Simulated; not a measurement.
**BAs: the gap against volume**

BAs, F-43m, a = 4.809 Å. The program: PBE, PAW, 420 eV, Γ-centred 10×10×10 mesh on 2 atoms, Gaussian smearing 0.02 eV; no spin polarisation. Symmetry fixes shape and atoms, so the cell is only scaled; x = ln(V/V0) with V0 = 13.900 Å³/atom. The gap is read at the mesh points alone.

```tsv
x	gap y (eV)
-0.1278	1.069
-0.0943	1.106
-0.0619	1.141
-0.0305	1.173
0.0000	?
0.0296	1.233
0.0583	1.260
0.0953	1.292
```

Fit a straight line to the other rows, give the volume deformation potential of the gap and its pressure coefficient, and predict the missing gap. B0 = 131.2 GPa.

Means x = -0.01876, y = 1.1820; Σ(Δx)² = 0.04088, ΣΔxΔy = 0.04096; the slope is their ratio. y = 1.201 + 1.002 x. The slope is the deformation potential a = dE_g/d ln V = 1.00 eV, and dE_g/dP = −a/B0 = -7.64 meV/GPa. At x = 0.0000 the fit asked for gives 1.201 eV. The run gave 1.204 eV, so the fit is 0.003 eV too low, within twice the rms miss on the fitted rows (0.003 eV).

Spin-orbit coupling is left out; it would lift a valence top of As p states by 0.1 to 0.15 eV. Semilocal functionals give gaps under the measured ones; changes of the gap mostly carry over better.

Wall-clock times with 2 atoms in the input, where recorded: PBE single point (7 runs), 0.86 to 1.2 s each on one thread of Intel Xeon 6975P-C (Granite Rapids); PBE cell relaxation, 1.2 s on 4 threads of AMD EPYC 9R45 (Zen 5). The times give a sense of scale, and aren't a controlled comparison. The hosts were shared, and the program was a development build.
